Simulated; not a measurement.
## Structures of Al2O3: which is lowest?

Plane-wave DFT with scalar-relativistic PAW potentials, cutoff 420 eV, Γ-centred meshes chosen by cell and gap, Gaussian smearing with energies taken to zero width. Every cell was relaxed (cell and atoms) in a run of its own, within the symmetry of its start. Functional: PBEsol.

Relaxed structures (starts from databases or built by putting these elements on another compound's sites):
A. P-3m1, 5 atoms in the computed cell, a = 2.989 Å, c = 7.973 Å; sites (symmetry × multiplicity) Al 3m. × 2, O -3m. × 1 + 3m. × 2; start: database
B. R3m, 5 atoms in the computed cell, a = 3.016 Å, c = 17.323 Å; sites (symmetry × multiplicity) Al 3m × 3 + 3m × 3, O 3m × 3 + 3m × 3 + 3m × 3; start: database
C. P-6m2, 5 atoms in the computed cell, a = 2.862 Å, c = 9.320 Å; sites (symmetry × multiplicity) Al 3m. × 2, O -6m2 × 1 + 3m. × 2; start: database
D. R-3c, 10 atoms in the computed cell, a = 4.774 Å, c = 13.015 Å; sites (symmetry × multiplicity) Al 3. × 12, O .2 × 18; start: database

Problem. Rank them by energy. Could pressure change the order?

Solution.
| structure | group | E − E(lowest) (meV/atom) | V (Å³/atom) | gap on mesh (eV) |
| --- | --- | --- | --- | --- |
| D | R-3c | 0.0 | 8.56 | 6.03 |
| B | R3m | 108 | 9.10 | 4.07 |
| C | P-6m2 | 233 | 13.22 | 4.93 |
| A | P-3m1 | 312 | 12.33 | 2.40 |

D is lowest, 108 meV/atom under B. The lowest is also the densest of these, so pressure wouldn't bring one of the others in at first order. Other structures may lie lower than all of these, and vibrations aren't counted.

Time and hardware: 4 timed runs behind this (PBEsol cell relaxation; inputs of 5 to 10 atoms) took 21 to 68 s of wall time each, on 1 to 4 threads of various Arm Neoverse and Intel Xeon processors. Launch command of the longest: `dft run input.yaml --threads 1 --pin off --max-ram 2560MiB --backend cpu --events-out ev --progress --plain --runs-dir out`. The hosts were shared, so the times are rough. The program was a development build.
